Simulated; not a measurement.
## Band structure of YRh

```yaml
crystal:
  lattice:
    - [3.40700, 0.00000, 0.00000]
    - [0.00000, 3.40700, 0.00000]
    - [0.00000, 0.00000, 3.40700]
  atoms:
    - { symbol: Y, position: [0.50000, 0.50000, 0.50000] }
    - { symbol: Rh, position: [0.00000, 0.00000, 0.00000] }
```

Atom numbers follow the list: Y1, Rh2.

Conventional cell: a = 3.407 Å, b = 3.407 Å, c = 3.407 Å, α = 90.00°, β = 90.00°, γ = 90.00°. Around Y (atom 1) lie 8 Rh at 2.95 Å. Rh (atom 2) is surrounded by 8 Y at 2.95 Å.

The cell is COD entry 2310893, as deposited and not checked against the literature; nothing was relaxed.

The calculation used DFT, PBEsol, all-electron LAPW, scalar-relativistic.

Sampling and basis: a Γ-centred 11×11×11 k mesh, Fermi–Dirac smearing of 0.05 eV, basis error target 1 meV/atom, no spin polarisation.

Points in fractions of the reciprocal vectors of this cell: Γ (0, 0, 0), X (0, 0.5, 0), M (0.5, 0.5, 0), R (0.5, 0.5, 0.5). The path joins them by straight lines in the order Γ–X–M–Γ–R–X–R–M; legs that retrace an earlier one aren't tabulated. Energies are in eV from the Fermi level.

(1) Metal or insulator at this level of theory?

(2) Tabulate bands 20 to 25, counted from the lowest band of the run, along the path.

Results:

(1) No gap opens: metallic or semimetallic.

(2) 
```csv
k (1/Å),point,band 20,band 21,band 22,band 23,band 24,band 25
0.00,Γ,-1.66,-1.66,-1.66,2.22,2.22,5.95
0.13,,-1.67,-1.67,-1.64,2.14,2.25,5.48
0.26,,-1.69,-1.69,-1.60,1.91,2.30,4.67
0.40,,-1.73,-1.73,-1.53,1.57,2.26,3.90
0.53,,-1.76,-1.76,-1.46,1.17,1.95,3.24
0.66,,-1.78,-1.78,-1.39,0.78,1.35,2.75
0.79,,-1.79,-1.79,-1.34,0.49,0.72,2.44
0.92,X,-1.80,-1.80,-1.32,0.38,0.42,2.34
1.05,,-1.84,-1.63,-1.42,0.36,0.53,2.43
1.19,,-1.97,-1.66,-1.22,0.22,0.94,2.60
1.32,,-2.14,-1.95,-0.63,0.10,1.50,2.72
1.45,,-2.22,-1.79,0.03,0.08,2.11,2.66
1.58,,-2.44,-1.26,0.03,0.83,2.39,2.63
1.71,,-2.58,-0.83,0.13,1.49,2.01,2.89
1.84,M,-2.62,-0.67,0.24,1.79,1.79,2.91
2.03,,-2.50,-0.94,-0.08,1.55,1.94,2.87
2.22,,-2.18,-1.56,-0.89,1.34,2.17,2.55
2.40,,-2.26,-1.78,-1.63,1.48,2.18,2.28
2.59,,-2.04,-1.82,-1.51,1.79,2.28,2.41
2.78,,-1.85,-1.75,-1.49,1.93,2.25,3.60
2.96,,-1.71,-1.68,-1.60,2.12,2.23,5.06
3.15,Γ,-1.66,-1.66,-1.66,2.22,2.22,5.95
3.38,,-1.72,-1.72,-1.56,2.16,2.16,4.56
3.60,,-1.90,-1.90,-1.51,2.12,2.12,3.11
3.83,,-2.15,-2.15,-1.97,2.20,2.20,3.09
4.06,,-2.41,-2.24,-2.24,1.74,1.74,3.77
4.29,,-1.82,-1.82,-1.68,0.83,0.83,4.81
4.52,,-1.40,-1.40,-1.14,-0.05,-0.05,5.64
4.75,R,-1.02,-1.02,-1.02,-0.63,-0.63,4.94
4.93,,-1.47,-1.31,-0.80,-0.43,-0.10,5.42
5.12,,-1.97,-1.68,-0.42,-0.22,0.61,4.86
5.30,,-2.35,-1.92,-0.25,-0.07,1.27,3.59
5.49,,-2.28,-1.98,-0.47,0.06,1.79,2.42
5.68,,-2.11,-1.82,-0.96,0.18,1.42,2.13
5.86,,-1.91,-1.50,-1.50,0.32,0.68,2.29
6.05,X,-1.80,-1.80,-1.32,0.38,0.42,2.34
7.35,R,-1.02,-1.02,-1.02,-0.63,-0.63,4.94
7.49,,-1.49,-0.90,-0.90,-0.63,-0.29,5.19
7.62,,-2.16,-0.63,-0.56,-0.56,0.00,5.36
7.75,,-2.57,-0.64,-0.08,-0.08,0.16,4.47
7.88,,-2.61,-0.65,0.22,0.48,0.48,3.77
8.01,,-2.62,-0.66,0.24,1.08,1.08,3.28
8.14,,-2.62,-0.67,0.24,1.58,1.58,3.00
8.28,M,-2.62,-0.67,0.24,1.79,1.79,2.91
```

The run behind this (2 atoms in its input) took 16 s of wall time on one thread of Intel Xeon 6975P-C (Granite Rapids), with a peak memory of 0.39 GiB. Command: `dft run input.yaml --threads 1 --pin off --max-ram 3072MiB --backend cpu --events-out ev --progress --plain --runs-dir out`. The host was shared, and the program was a development build.
